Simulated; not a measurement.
The system is MgNi3C.

```xyz
5
Lattice="3.8089 0.0000 0.0000 0.0000 3.8089 0.0000 0.0000 0.0000 3.8089" Properties=species:S:1:pos:R:3 pbc="T T T"
Ni    1.9044    1.9044    0.0000
Ni    1.9044    0.0000    1.9044
Ni    0.0000    1.9044    1.9044
Mg    0.0000    0.0000    0.0000
C     1.9044    1.9044    1.9044
```

* Program: an electronic-structure code
* Task: relaxation of cell and atoms
* Functional: PBE
* Dispersion: D3(BJ)
* Potentials or basis: built-in PAW
* Cutoff: 420 eV (not typed: the program's choice for these potentials)
* k mesh: 7 × 7 × 7
* Occupations: fermi-dirac, width 0.05 eV
* Spin: collinear spin, ferromagnetic start
* Starting moments: [1.0, 1.0, 1.0, 0.0, 0.0] μB

At the start: volume 11.05 Å³/atom.

Question: How do energy, volume and symmetry change on relaxing?

Answer: It ends after 5 steps and the volume is 10.79 Å³/atom (-2.4 %); space group Pm-3m (No. 221, to 0.05 Å); moment 0.00 μB per cell.

Step by step:
| step | energy change (eV) | largest force (eV/Å) | volume (Å³) |
| --- | --- | --- | --- |
| 1 | 0.0000 | 0.0000 | 55.26 |
| 2 | -0.0146 | 0.0000 | 54.58 |
| 3 | -0.0197 | 0.0000 | 53.90 |
| 4 | -0.0197 | 0.0000 | 53.93 |
| 5 | -0.0185 | 0.0000 | 53.93 |

Final structure:
```yaml
crystal:
  lattice:
    - [3.77804, 0.00000, 0.00000]
    - [0.00000, 3.77804, 0.00000]
    - [0.00000, 0.00000, 3.77804]
  atoms:
    - { symbol: Ni, position: [0.50000, 0.50000, 0.00000] }
    - { symbol: Ni, position: [0.50000, 0.00000, 0.50000] }
    - { symbol: Ni, position: [0.00000, 0.50000, 0.50000] }
    - { symbol: Mg, position: [0.00000, 0.00000, 0.00000] }
    - { symbol: C, position: [0.50000, 0.50000, 0.50000] }
```

Caveat: the plane-wave basis is chosen anew once the cell has moved, so the energies of steps on either side of that aren't comparable; the starting moments weren't kept.

Run time: the PBE+D3(BJ) cell relaxation behind this (5 atoms in its input) needed 10 s of wall time on 2 threads of Intel Xeon 6975P-C (Granite Rapids), with a peak memory of 0.5 GiB. Command: `dft run input.yaml --threads 2 --pin off --max-ram 5632MiB --backend cpu --events-out ev --progress --plain --runs-dir out`. The host was shared with other jobs. The program was a development build.
